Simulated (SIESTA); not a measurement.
Runs of SIESTA 5.4.2 on TiCl2. The cell holds a slab with vacuum, 6 atoms: a = 3.561 Å, b = 3.561 Å, c = 23.812 Å, α = 90.00°, β = 90.00°, γ = 120.00°. 

```csv
task,level,potentials or basis,U,broadening (eV),window from (eV),window to (eV),energy points,k mesh for the DOS,gap on the mesh (eV),largest force (eV/Å),work function (eV)
density of states,PBEJsJrLO,"PseudoDojo 0.4 standard (PBE files), TZ (energy shift 0.003 Ry; two zetas on semicore shells)",-,0.05 eV,-25 eV,10 eV,201,14 × 14 × 1,none,0.15,-
electrostatic potential,AM05+U,"PseudoDojo 0.5 stringent (PBE files), TZP (energy shift 0.003 Ry; two zetas on semicore shells)",Ti d U = 3.5 eV,-,-,-,-,-,none,(b),3.64
electrostatic potential,RGE2,"PseudoDojo 0.4 stringent (PBE files), DZP (energy shift 0.003 Ry; two zetas on semicore shells)",-,-,-,-,-,-,none,0.25,3.80
single point,PBE,"PseudoDojo 0.4 standard (PBE files), DZP (energy shift 0.003 Ry; two zetas on semicore shells)",-,-,-,-,-,-,none,(a),-
```

Alike in all rows: no spin polarisation; cell as given; k mesh 9 × 9 × 1; smearing fermi-dirac 0.05 eV; grid cutoff 800 Ry; energy shift 0.003 Ry.

Task: Fill in the values left out.

Result: (a) 0.09; (b) 0.30.

Caveats: the cell's inner coordinates are idealised or old, which leaves forces on the atoms; the basis of atomic orbitals isn't converged, which shifts pressures, moduli and gaps; the potentials were made for another functional, which shifts forces and pressure (some runs); semilocal functionals often make such compounds metallic where correlation or magnetic order opens a gap, which also shifts bond lengths (some runs); the basis has no polarisation orbitals (some runs); U without spin polarisation on a metal has little footing (some runs).

A gap of «none» marks a metal or a gap under the smearing width.

Run times: 4 timed runs behind this (inputs of 6 atoms) took 46 s to 4.4 min of wall time each, on one thread of Arm Neoverse V2. For example: PBE single point, 61 s. The hosts were shared with other jobs, which can slow a run.
